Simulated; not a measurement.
**Two runs on HfTc**

The cell is COD entry 1523439, as deposited and not checked against the literature; nothing was relaxed. The listed cell was then made from it by scaling, straining or moving an atom.

First run: DFT, PBE, all-electron PAW with datasets made for the crystal, scalar-relativistic.

Command: `dft run input.yaml --threads 1 --pin off --max-ram 2048MiB --backend cpu --events-out ev --progress --plain --runs-dir out` The run took 90 s on 1 thread of Intel(R) Xeon(R) Platinum 8259CL CPU @ 2.50GHz (Skylake/Cascade Lake), with other jobs on the host, peak memory 1 GiB.

```yaml
crystal:
  lattice:
    - [3.1392, 0.0, 0.0]
    - [0.0, 3.1392, 0.0]
    - [0.0, 0.0, 3.27]
  atoms:
    - { symbol: Hf, position: [0.0, 0.0, 0.0] }
    - { symbol: Tc, position: [0.5, 0.5, 0.5] }
kpoints:
  mp_grid: { grid: [13, 13, 13] }
scf:
  occupations: { method: fermi_dirac, width: 0.05 }
hamiltonian:
  xc: pbe
  pseudopotentials: { kind: all_electron, datasets: crystal }
output:
  forces: true
  stress: true
  eigenvalues: true
  efg: { contact_densities: true }
```

Result: converged; pressure 17.42 GPa; 11 SCF iterations.

Spin polarisation is left out, and whether a magnetic state lies lower isn't shown here.

Spin–orbit coupling is left out, though it moves levels of the heavy atoms by tenths of an eV or more.

A second input differs as follows:

```diff
@@ -5,5 +5,5 @@
     - [0.0, 0.0, 3.27]
   atoms:
-    - { symbol: Hf, position: [0.0, 0.0, 0.0] }
+    - { symbol: Hf, position: [0.0, 0.0, 0.0], spin: 2.0 }
     - { symbol: Tc, position: [0.5, 0.5, 0.5] }
 kpoints:
@@ -11,4 +11,5 @@
 scf:
   occupations: { method: fermi_dirac, width: 0.05 }
+  max_iter: 80
 hamiltonian:
   xc: pbe
```

Task: What is wrong with it, and what does the program do?

Result: The fault is a moment without spin polarisation. The run refused before any iteration. The log ends:
```
Error: inconsistent input (magnetization.spin_polarized): false but per-atom `spin:`, `per_species`, `initial_magnetization`, `magnetic_field`, or `spin_locking` is set
```
